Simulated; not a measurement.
## MnCl2: energy against the spiral's wave vector — the program, plane waves and PAW

Space group R-3m (No. 166), 3 atoms in the cell of the first input below: a = 6.149 Å, b = 6.149 Å, c = 6.149 Å, α = 35.06°, β = 35.06°, γ = 35.06°.

The structure is a measured one, not always of the ambient phase, with its volume kept and shape and atoms relaxed (pressure 2.3 GPa with this functional, without spin–orbit coupling). Functional: PBE+U (Mn 3.9 eV).

Each state is solved self-consistently from atoms in the crystal's own cell, by the generalised Bloch theorem and without spin–orbit coupling. One of the inputs (q = (0.500, 0.500, 0.500)); the others differ in the wave vector alone:

```yaml
crystal:
  lattice:
    - [1.8523129616, 1.069433387, 5.7649236915]
    - [-1.8523129616, 1.069433387, 5.7649236915]
    - [0.0, -2.138866774, 5.7649236915]
  atoms:
    - { symbol: Mn, position: [0.0, 0.0, 0.0], spin: 4.95, spin_axis: [1.0, 0.0, 0.0] }
    - { symbol: Cl, position: [0.2525188149, 0.2525188149, 0.2525188149] }
    - { symbol: Cl, position: [0.7474811851, 0.7474811851, 0.7474811851] }
basis:
  ecutwfc: 420
  ecutrho_ratio: 4
kpoints:
  mp_grid: { grid: [8, 8, 8] }
hamiltonian:
  xc: pbe
  hubbard: { sites: [{ species: Mn, l: d, u_eff: 3.9 }] }
scf:
  occupations: { method: gaussian, width: 0.05 }
  lower_state_search: "off"
output:
  forces: true
  stress: false
  eigenvalues: true
  populations: true
  hubbard: { sites: [{ species: Mn, l: d }] }
magnetization:
  noncollinear: true
  spin_orbit: false
  spin_spiral: { q: [0.5, 0.5, 0.5] }
```

```bash
dft run input.yaml --threads 4 --pin off --max-ram 9216MiB --backend cpu --events-out ev --progress --plain --runs-dir out
```

Time: 2.9 min on 4 threads of Arm Neoverse V1 (shared host), peak memory 3.2 GiB.

Q: Rank these by energy, lowest first (extrapolated to zero smearing, counted from the spiral at q = 0, meV per cell).
A. q = (0.500, 0.500, 0.500)
B. q = (0.250, 0.250, 0.250)
C. q = (0.125, 0.125, 0.125)
D. q = (0.250, -0.095, 0.095)
E. q = (0.810, 0.190, 0.500)
F. q = (0.405, 0.095, 0.250)
G. q = (0.000, 0.000, 0.000)

A: E (-2.14), D (-1.83), F (-1.71), A (-0.72), B (-0.36), C (-0.11), G (0.00).

```csv
order,meV per cell,"largest spin moment, Gaussian weights (μB)",gap on the mesh (eV)
"q = (0.000, 0.000, 0.000)",0.00,4.29,3.89
"q = (0.500, 0.500, 0.500)",-0.72,4.29,4.02
"q = (0.810, 0.190, 0.500)",-2.14,4.28,4.38
"q = (0.250, 0.250, 0.250)",-0.36,4.29,3.93
"q = (0.405, 0.095, 0.250)",-1.71,4.29,4.09
"q = (0.250, -0.095, 0.095)",-1.83,4.29,4.14
"q = (0.125, 0.125, 0.125)",-0.11,4.29,3.90
```

The spin moment changes by 0 % over these states. Differences under about 1 meV may lie within the mesh error, so those places of the ranking aren't settled. 1 further state did not converge in the time given: q = (0.375, 0.375, 0.375).

Caveats: each run may end in a state that is not the lowest; only the orders listed are compared, and the order found in nature may be another, or none.
